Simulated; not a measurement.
A relaxation computed with an electronic-structure code, from input to last step.

```yaml
crystal:
  lattice:
    - [0.0, 3.1021527057, 3.1021527057]
    - [3.1021527057, 0.0, 3.1021527057]
    - [3.1021527057, 3.1021527057, 0.0]
  atoms:
    - { symbol: "Y", position: [0.5, 0.5, 0.5] }
    - { symbol: Sb, position: [0.0, 0.0, 0.0] }
basis:
  ecutwfc: 420
kpoints:
  mp_grid: { grid: [12, 12, 12] }
hamiltonian:
  xc: pbe
  dispersion: d3bj
scf:
  occupations: { method: gaussian, width: 0.1 }
output:
  forces: true
  stress: true
  eigenvalues: true
relax:
  adjacent_minimum: "off"
  f_tol: 0.005
  max_steps: 50
  cell: { stress_tol: 0.05 }
```

```bash
dft run input.yaml --threads 1 --pin off --max-ram 2560MiB --backend cpu --events-out ev --progress --plain --runs-dir out
```

Theory: DFT PBE+D3(BJ), scalar-relativistic, plane waves, PAW.

Of 5 frames 5 are shown, positions in Å and forces in eV/Å; the SCF threshold varies from step to step. Steps run on the plane waves of an earlier cell, with a Pulay correction in the pressure. The basis is chosen afresh for the last frame, the zero of the energies, and at times for earlier ones too; energy and pressure step there, also at an unchanged geometry.

```xyz
2
Lattice="0.0000 3.1022 3.1022 3.1022 0.0000 3.1022 3.1022 3.1022 0.0000" Properties=species:S:1:pos:R:3:forces:R:3 pbc="T T T" step=1 free_energy_over_end_meV_per_atom=8.57 pressure_GPa=-2.34
Y     3.1022    3.1022    3.1022    0.0000    0.0000    0.0000
Sb    0.0000    0.0000    0.0000    0.0000    0.0000    0.0000
2
Lattice="0.0000 3.0326 3.0326 3.0326 0.0000 3.0326 3.0326 3.0326 0.0000" Properties=species:S:1:pos:R:3:forces:R:3 pbc="T T T" step=2 free_energy_over_end_meV_per_atom=4.85 pressure_GPa=2.02
Y     3.0326    3.0326    3.0326    0.0000    0.0000    0.0000
Sb    0.0000    0.0000    0.0000    0.0000    0.0000    0.0000
2
Lattice="0.0000 3.0640 3.0640 3.0640 0.0000 3.0640 3.0640 3.0640 0.0000" Properties=species:S:1:pos:R:3:forces:R:3 pbc="T T T" step=3 free_energy_over_end_meV_per_atom=-0.11 pressure_GPa=-0.11
Y     3.0640    3.0640    3.0640    0.0000    0.0000    0.0000
Sb    0.0000    0.0000    0.0000    0.0000    0.0000    0.0000
2
Lattice="0.0000 3.0624 3.0624 3.0624 0.0000 3.0624 3.0624 3.0624 0.0000" Properties=species:S:1:pos:R:3:forces:R:3 pbc="T T T" step=4 free_energy_over_end_meV_per_atom=-0.13 pressure_GPa=0.00
Y     3.0624    3.0624    3.0624    0.0000    0.0000    0.0000
Sb    0.0000    0.0000    0.0000    0.0000    0.0000    0.0000
2
Lattice="0.0000 3.0624 3.0624 3.0624 0.0000 3.0624 3.0624 3.0624 0.0000" Properties=species:S:1:pos:R:3:forces:R:3 pbc="T T T" step=5 free_energy_over_end_meV_per_atom=0.00 pressure_GPa=0.00
Y     3.0624    3.0624    3.0624    0.0000    0.0000    0.0000
Sb    0.0000    0.0000    0.0000    0.0000    0.0000    0.0000
```

It took 20 s on 1 thread of Arm Neoverse V1 (shared host), peak memory 0.38 GiB.